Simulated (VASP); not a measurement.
The system is PtS.

```
Pt S
1.0
     3.49446    0.00000    0.00000
     0.00000    3.49446    0.00000
     0.00000    0.00000    6.11629
Pt S
2 2
Direct
  0.50000 0.00000 0.50000
  0.00000 0.50000 0.00000
  0.00000 0.00000 0.75000
  0.00000 0.00000 0.25000
```

The cell comes from a database or a generator and needn't be the stable form of this composition.

```yaml
Program: VASP 6.6.1
Task: relaxation of cell and atoms
Functional: PBEsol
Potentials_or_basis: VASP PAW PBE potentials, release 64 (Pt, S)
Cutoff: 600 eV
k_mesh: 4 × 4 × 2
Occupations: gaussian, width 0.02 eV
Spin: no spin polarisation
```

At the start: pressure -2.3 GPa; volume 18.67 Å³/atom.

How do energy, volume and symmetry change on relaxing?

Over 9 steps the energy falls by 2.6 meV/atom and the volume is 18.44 Å³/atom (-1.2 %); space group P4_2/mmc (No. 131, to 0.05 Å).

Step by step:
| step | energy change (eV) | largest force (eV/Å) | pressure (GPa) | volume (Å³) |
| --- | --- | --- | --- | --- |
| 1 | 0.0000 | 0.0000 | -2.32 | 74.69 |
| 2 | 0.0179 | 0.0000 | 4.67 | 71.79 |
| 3 | -0.0095 | 0.0000 | 0.11 | 73.60 |
| 4 | -0.0095 | 0.0000 | 0.17 | 73.58 |
| 5 | -0.0101 | 0.0000 | 0.09 | 73.67 |
| 6 | -0.0102 | 0.0000 | 0.03 | 73.75 |
| 7 | -0.0102 | 0.0000 | 0.03 | 73.75 |
| 8 | -0.0102 | 0.0000 | -0.06 | 73.79 |
| 9 | -0.0102 | 0.0000 | 0.00 | 73.76 |

Final structure:
```xyz
4
Lattice="3.4925 0.0000 0.0000 0.0000 3.4925 0.0000 0.0000 0.0000 6.0476" Properties=species:S:1:pos:R:3 pbc="T T T"
Pt    1.7462    0.0000    3.0238
Pt    0.0000    1.7462    0.0000
S     0.0000    3.4925    4.5357
S     3.4925    0.0000    1.5119
```

Caveat: the k mesh is coarse (spacing up to 0.51 Å⁻¹), so the values aren't converged; the PAW data sets were made with another functional, which shifts forces and pressure a little.

Run time: the PBEsol cell relaxation behind this (4 atoms in its input) took 69 s on one MPI rank of Intel Xeon Platinum 8488C (Sapphire Rapids). Launch command: `mpirun -np 1 vasp_std > vasp.out`. The host was shared, so the time is rough.
